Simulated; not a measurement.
YSb under changes of volume

One of the cells (29.647 Å³/atom); the others are scaled copies at fixed shape and fractional positions:

```
Sb Y
1.0
     0.00000    3.09500    3.09500
     3.09500    0.00000    3.09500
     3.09500    3.09500    0.00000
Sb Y
1 1
Direct
  0.00000 0.00000 0.00000
  0.50000 0.50000 0.50000
```

| Quantity | Value |
| --- | --- |
| Program | unnamed code |
| Functional | r2SCAN |
| Potentials or basis | built-in PAW |
| Cutoff | 500 eV (not typed: the program's choice for these potentials) |
| k mesh | 8 × 8 × 8 |
| Occupations | fermi-dirac, width 0.05 eV |
| Spin | no spin polarisation |

| volume (Å³/atom) | energy over the lowest point (meV/atom) | pressure (GPa) |
| --- | --- | --- |
| 27.868 | ? | ? |
| 28.461 | 14.81 | 3.5 |
| 29.054 | 4.73 | 2.0 |
| 29.647 | 0.00 | 0.6 |
| 30.240 | 0.09 | -0.6 |
| 30.833 | 4.55 | -1.8 |
| 31.426 | 13.01 | -2.8 |

Q: What does the run at 27.868 Å³/atom give?

A: Energy over the lowest point 30.83 meV/atom; pressure 5.2 GPa.

Worked out: A Birch-Murnaghan fit of order 3 (a polynomial in V^(-2/3)) to the other rows has its minimum at 29.93 Å³/atom with B0 = V·E''(V) = 63 GPa and B' = 3.9. It gives 30.76 meV/atom at 27.868 Å³/atom, against the run's 30.83, and -dE/dV = 5.2 GPa, against 5.2.

Energies are extrapolated to zero smearing.

Caveats: the PAW data sets come from PBE, with cores solved anew for the run's functional, which leaves a small shift of forces and pressure.

Timing: 7 timed runs behind this (r2SCAN single point; inputs of 2 atoms) needed 2.8 to 3.5 s of wall time each (median 3.2 s), on one thread of Intel Xeon at 2.3 GHz. Launch command: `dft run input.yaml --threads 1 --pin off --max-ram 3584MiB --backend cpu --events-out ev --progress --plain --runs-dir out`. The hosts were shared with other jobs. The program was a development build.
